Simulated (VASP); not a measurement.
Set up this calculation in VASP 6.6.1, as the native input.

```yaml
Task: single point
Functional: HSE06
Potentials_or_basis: VASP PAW PBE potentials, release 64 (Pd, Te)
Cutoff: 450 eV
k_mesh: 4 × 2 × 3
Occupations: gaussian, width 0.05 eV
Spin: collinear spin, antiferromagnetic start
Starting_moments: "[0.5, -0.5, 0.0, 0.0, 0.0, 0.0] μB"
Grid_for_exact_exchange_PRECFOCK: Fast
Screening_parameter: 0.2 1/A
Further_INCAR_settings: ALGO = Normal; EDIFF = 1e-07
```

Crystal: Te2Pd.

```xyz
6
Lattice="4.0280 0.0000 0.0000 -4.0280 6.9767 0.0000 0.0000 0.0000 5.1180" Properties=species:S:1:pos:R:3 pbc="T T T"
Pd    0.0000    0.0000    0.0000
Pd   -2.0140    3.4884    0.0000
Te    0.0000    2.3256    1.2795
Te    2.0140    1.1628    3.8385
Te   -2.0140    5.8139    1.2795
Te    0.0000    4.6511    3.8385
```

The input as run:

POSCAR

```
Te2Pd
1.0
    4.0279999100      0.0000000000      0.0000000000
   -4.0279999000      6.9767005000      0.0000000000
    0.0000000000      0.0000000000      5.1180000600
Pd Te
2 4
Direct
    0.0000000000      0.0000000000      0.0000000000
    0.0000000000      0.5000000000      0.0000000000
    0.3333333333      0.3333333334      0.2500000000
    0.6666666667      0.1666666666      0.7500000000
    0.3333333333      0.8333333333      0.2500000000
    0.6666666667      0.6666666666      0.7500000000
```

INCAR.step1

```
SYSTEM = Te2Pd
PREC = Accurate
ENCUT = 450
EDIFF = 1E-5
ISMEAR = 0
SIGMA = 0.05
LREAL = .FALSE.
LASPH = .TRUE.
NELM = 80
ALGO = Normal
ISIF = 2
LWAVE = .TRUE.
LCHARG = .FALSE.
ISPIN = 2
MAGMOM = 0.5 -0.5 0 0 0 0
LORBIT = 11
LMAXMIX = 4
GGA = PE
```

INCAR.step2

```
SYSTEM = Te2Pd
PREC = Accurate
ENCUT = 450
EDIFF = 1E-7
ISMEAR = 0
SIGMA = 0.05
LREAL = .FALSE.
LASPH = .TRUE.
NELM = 80
ALGO = Normal
ISIF = 2
LWAVE = .FALSE.
LCHARG = .FALSE.
ISPIN = 2
MAGMOM = 0.5 -0.5 0 0 0 0
LORBIT = 11
LMAXMIX = 4
GGA = PE
LHFCALC = .TRUE.
HFSCREEN = 0.2
PRECFOCK = Fast
ISTART = 1
```

KPOINTS

```
regular mesh
0
G
  4 2 3
  0 0 0
```

Potentials or basis: VASP PAW PBE potentials, release 64 (Pd, Te).

Command:

```sh
$ cat potpaw_PBE.64/Pd/POTCAR potpaw_PBE.64/Te/POTCAR > POTCAR
$ cp INCAR.step1 INCAR
$ mpirun -np 1 vasp_std > vasp.out
$ cp INCAR.step2 INCAR
$ mpirun -np 1 vasp_std > vasp.out
```

It gave:

```
Pressure                                              : 4.1 GPa
Largest force                                         : 0.403 eV/Å
Band gap on the k mesh                                : none (metal or under the smearing width)
Net moment                                            : 0.00 μB per cell
Valence electrons inside the program's atomic spheres : Pd 9.82; Te 3.42
```

Caveat: the k mesh is coarse (spacing up to 0.45 Å⁻¹), so the values aren't converged, least of all with exact exchange; the PAW data sets were made with another functional, which shifts forces and pressure a little.

Run time: 43 min on 1 thread of Intel(R) Xeon(R) Platinum 8375C CPU @ 2.90GHz (Ice Lake) (shared host), peak memory 0.42 GiB.
